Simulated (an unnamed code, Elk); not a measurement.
Ga: Kohn–Sham core eigenvalues

```
Ga
1.0
     2.25535   -3.82240    0.00000
     2.25535    3.82240    0.00000
     0.00000    0.00000    4.51670
Ga
4
Direct
  0.15250 0.84750 0.07850
  0.65250 0.34750 0.42150
  0.84750 0.15250 0.92150
  0.34750 0.65250 0.57850
```

Atom numbers follow the list: Ga1, Ga2, Ga3, Ga4.

The cell is COD entry 9008562, as deposited and not checked against the literature; nothing was relaxed.

Computed with DFT, PBE, all-electron APW+lo, Dirac cores, scalar-relativistic bands (Elk 11.2.3 with local patches).

Sampling and basis: a Γ-centred 9×9×7 k mesh, Fermi–Dirac smearing of 0.0272 eV, R·Kmax = 8 on the mean sphere radius, lmax = 10, no spin polarisation; the unnamed code's LAPW agrees with Elk's plain run of this crystal in finding no gap (where the two part, Elk's levels and gaps are left out).

Levels are Kohn–Sham eigenvalues in eV below the Fermi level. Cores are solved by the Dirac equation on point nuclei, without Breit or QED terms; the bands are scalar-relativistic. These are initial-state values: measured binding energies are usually larger (except deep s levels of the heaviest atoms), while splittings and shifts carry over better.

Task: List the core levels of Ga1.

Result: 1s 10222.7, 2s 1257.53, 2p1/2 1112.67, 2p3/2 1085.02, 3s 143.77, 3p1/2 96.96, 3p3/2 93.34.

Task: What are the spin–orbit splittings of the core shells of Ga1?

Result: 2p 27.7 eV, 3p 3.6 eV.

Shifts from these values (positive: deeper below the Fermi level) under changes of the run:

| change | Ga1 1s (eV) | Ga1 3p3/2 (eV) |
| --- | --- | --- |
| volume scaled by 0.94 | +0.03 | +0.06 |
| volume scaled by 0.98 | +0.01 | +0.02 |
| volume scaled by 1.01 | 0.00 | -0.01 |
| volume scaled by 1.04 | -0.02 | -0.03 |
| volume scaled by 0.96 | +0.02 | +0.03 |
| volume scaled by 0.99 | 0.00 | +0.01 |
| volume scaled by 1.02 | -0.01 | -0.02 |
| volume scaled by 1.06 | -0.03 | -0.05 |

Wall-clock times with 4 atoms in the input: unnamed code, 3.9 min, on one thread. The hosts were shared, and the unnamed code was a development build.
